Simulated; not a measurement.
## Does Mg3ZnO4 in Pm-3m form from MgO and ZnO?

Plane-wave DFT with scalar-relativistic PAW potentials, cutoff 420 eV, Γ-centred meshes chosen by cell and gap, Gaussian smearing with energies taken to zero width. Every cell was relaxed (cell and atoms) in a run of its own, within the symmetry of its start. Functional: PBE.

The ternary relaxed to Pm-3m, 8 atoms in the computed cell, a = 4.276 Å; sites (symmetry × multiplicity) Mg 4/mm.m × 3, Zn m-3m × 1, O 4/mm.m × 3 + m-3m × 1.

Total energies hold large constants for each element; a whole number of eV per atom of each element is taken off below, which cancels in a balanced reaction.

| compound | lowest structure computed | structures tried | V (Å³/atom) | gap on mesh (eV) | E (eV per formula unit, common shift removed) |
| --- | --- | --- | --- | --- | --- |
| Mg3ZnO4 | Pm-3m | 5 | 9.77 | 2.14 | -17.9958 |
| MgO | Fm-3m | 7 | 9.62 | 4.46 | -5.1390 |
| ZnO | P6_3mc | 4 | 12.32 | 0.74 | -2.8466 |

Q: Balance the reaction and work out its energy at 0 K.

A: The balance is 3 MgO + ZnO → Mg3ZnO4. ΔE = 0.268 eV per formula unit, 33 meV/atom, and the volume changes by -5.1 %. This form of the ternary lies above these binaries, so at 0 K it is at best metastable, by at least this much: a few tens of meV per atom are within reach of entropy at synthesis temperatures (k_BT is 86 meV at 1000 K), though mixing entropy favours a disordered solid solution, not this ordered cell. The ternary is denser, so pressure favours it: ΔE/ΔV with rigid cells gives about 10 GPa, a scale only, since the binaries may first turn into denser forms of their own. Against the elements it is bound by 2.34 eV/atom, 70 times the size of this reaction energy: the binaries together are bound more strongly still, and stability is decided by the small difference. A lower form of a binary that wasn't tried would raise the value, and a lower form of the ternary would lower it.

Run times: 6 timed runs behind this (inputs of 2 to 8 atoms) took 5.1 to 45 s of wall time each (median 8.2 s), on 1 to 4 threads of AMD EPYC (Zen 3) or Arm Neoverse V1 (where recorded). Launch command of the longest: `dft run input.yaml --threads 4 --pin off --max-ram 8192MiB --backend cpu --events-out ev --progress --plain --runs-dir out`. Some hosts were shared with other jobs. The program was a development build.
